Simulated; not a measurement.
## Compressing SrO$_{2}$: a fit and a missing row

SrO$_{2}$, I4/mmm, a = 3.538 Å, c = 6.672 Å. The structure is a COD entry; whether it is the stable form wasn't checked. The program: r2SCAN, PAW, 500 eV, Γ-centred 10×10×10 mesh on 3 atoms, Gaussian smearing 0.02 eV; no spin polarisation. Shape and atoms are relaxed at each volume; pressure is positive in compression.

```
V (Å³/atom) P (GPa)
     13.088        ?
     13.506     2.81
     13.923     0.00
     14.341    -2.31
     14.759    -4.16
```

Task: Take V0 = 13.923 Å³/atom, fit the third-order Birch–Murnaghan form to the other rows, and predict the missing pressure.

Result: With the Eulerian strain f = ½[(V0/V)^(2/3) − 1] and y = P/[3f(1 + 2f)^(5/2)], the form is the line y = B0 + 1.5 B0 (B0′ − 4) f. Rows (f, y): 0.01024, 87.0; -0.00976, 82.9; -0.01906, 80.2. Means f = -0.006193, y = 83.367; Σ(Δf)² = 0.0004483, ΣΔfΔy = 0.1021; the slope is their ratio. y = 84.78 + 227.8 f GPa, so B0 = 84.8 GPa and B0′ = 4 + 2 × (227.8)/(3 × 84.78) = 5.79. At V = 13.088, f = 0.02105, y = 89.58 and P = 6.27 GPa. The run gave 6.19 GPa, so the fit is 0.08 GPa too high, a small miss on the scale of the series. The form still works here, 33 % of the fitted range beyond its end.

Wall time of the runs with 3 atoms in the input, where recorded: r2SCAN fixed-volume relaxation (4 runs), 39 to 41 s each; r2SCAN cell relaxation, 49 s. They ran on one thread (processor not recorded). Each time covers all that its run computed. The program was a development build.
